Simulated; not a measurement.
# ZnS with Ag replacing Zn — gradients around a point defect

Defect: Ag replacing Zn, cell charge -1, 48 atoms; a supercell of ZnS (wurtzite type, P6_3mc) built from a COD entry, with the ions relaxed around the defect (PBE).

```xyz
48
Lattice="7.6220 0.0000 0.0000 -5.7165 9.9013 0.0000 0.0000 0.0000 12.4680" Properties=species:S:1:pos:R:3 pbc="T T T"
Ag   -0.0140    2.2411    0.0869
Zn   -0.0011    2.1986    6.2750
Zn   -1.8986    5.4830    0.0174
Zn   -1.9179    5.5025    6.2662
Zn   -3.7926    8.8405    0.0130
Zn   -3.8072    8.7917    6.2674
Zn    3.8116    2.1515    0.0014
Zn    3.8129    2.2060    6.2738
Zn    1.9062    5.5239    0.0113
Zn    1.9202    5.5104    6.2684
Zn   -0.0245    8.7977    0.0026
Zn   -0.0034    8.7845    6.2703
Zn    1.9072    1.1069    3.1731
Zn    1.9193    1.0955    9.3863
Zn    0.0036    4.3975    3.1777
Zn    0.0014    4.4170    9.3744
Zn   -1.9069    7.6963    3.1233
Zn   -1.9100    7.6951    9.4024
Zn    5.7155    1.1007    3.1700
Zn    5.7017    1.0880    9.3889
Zn    3.8105    4.3872    3.1178
Zn    3.8130    4.3977    9.4087
Zn    1.9075    7.7047    3.1220
Zn    1.9097    7.7011    9.4028
S    -0.0004    2.2015    2.5455
S    -0.0025    2.1997    8.6064
S    -1.8995    5.4926    2.3636
S    -1.9204    5.5035    8.5889
S    -3.8073    8.8101    2.3620
S    -3.8099    8.7896    8.5894
S     3.8120    2.1858    2.3587
S     3.8128    2.2157    8.5876
S     1.9029    5.5009    2.3601
S     1.9237    5.5082    8.5924
S    -0.0033    8.8020    2.3560
S    -0.0012    8.7788    8.5934
S     1.9165    1.0918    5.5155
S     1.9697    1.0613   11.6661
S     0.0031    4.4181    5.5208
S     0.0113    4.5457   11.6569
S    -1.9074    7.6952    5.4662
S    -1.9288    7.6742   11.7229
S     5.7063    1.0856    5.5145
S     5.6422    1.0324   11.6687
S     3.8102    4.3982    5.4616
S     3.8082    4.3849   11.7346
S     1.9077    7.7037    5.4662
S     1.9223    7.7319   11.7270
```

Sites (sets of like atoms) are named by element and the number of their first atom in this list.

The defect sits at fractional position (0.1679, 0.2263, 0.0070).

Computed with an electronic-structure code: DFT, PBE, plane waves and PAW, scalar-relativistic, 420 eV cutoff, Γ-centred 3×2×2 k-points, Fermi–Dirac smearing 0.01 eV, cell charge -1.

V_zz is the principal component of the electric field gradient with the largest magnitude, η = (V_xx − V_yy)/V_zz and C_Q = eQV_zz/h.

Moments used: Q(33S) = -69.40 mb; Q(67Zn) = 122.0 mb. A dash for C_Q marks nuclei without such a moment.

The last gradient column comes from a run on the pure host: its own cell of 4 atoms at the same lattice, PBE, 10×10×6 k-points, ions relaxed with PBE. Small differences can come from the two k-meshes.

Q: List the sites by distance from the defect with their parameters.

A: The run is not spin-polarised.

```tsv
site	atoms alike	distance (Å)	to the next image (Å)	V_zz (10²¹ V/m²)	η	C_Q (MHz)	V_zz (η) in the pure host
Ag	1	0.00	7.62	-0.74	0.98	–	Zn 0.022 (0.00)
S25	1	2.46	8.00	-4.35	0.03	7.30	0.19 (0.00)
S44	1	2.47	5.85	-4.76	0.25	7.98	0.19 (0.00)
S38	1	2.47	5.83	-4.70	0.34	7.88	0.19 (0.00)
S40	1	2.47	7.88	-4.77	0.14	8.01	0.19 (0.00)
Zn3	1	3.75	6.59	-1.69	0.74	-5.00	0.022 (0.00)
Zn6	1	7.29	7.38	0.42	0.88	1.25	0.022 (0.00)
S41	1	7.89	7.95	-0.19	0.58	0.317	0.19 (0.00)
```

The nearest sites are listed, then the nearest (where missing) and the farthest of each element: 8 of 48 sites, with |V_zz| up to 2.69 on the others.

Against the pure host, among the host's own atoms, the gradient tensor moves most on S40 at 2.47 Å, by 4.70 along its most changed direction (V_zz from 0.19 to -4.77, now along another axis); on S41, the farthest listed (7.89 Å), it moves by 0.14. On S44, S38, S40 and S41 the largest value lies along another axis than in the host, so the two V_zz can't be compared directly. On S25 the defect's part outweighs the host's, and V_zz turns sign along the same axis.

The impurity has 4 S at 2.46–2.47 Å.

The defect repeats with the cell of 48 atoms, so it feels its images. Zn6 and S41 lie about as near to a second image as to the first, so V_zz and η there (zeros too) aren't those beside a lone defect. The shape of the repeated cell lowers the symmetry of the defect's site from 3m to 1, so η and the spread among like neighbours partly reflect the cell. A uniform background compensates the cell's charge. Without spin–orbit coupling (the program notes it for Ag) the gradients can shift by some per cent, and by up to a factor of two, as the program warns. Where η is near 1 the sign of V_zz means little.

The relaxation (5 steps) took 6.4 min of wall time (25 min of CPU time) and 5.8 GiB at its peak, on 4 threads of Arm Neoverse V1 (aarch64; 8 cores open to the job, memory cap 8.0 GiB, no GPU), a shared host with a load of 0.7 a core.
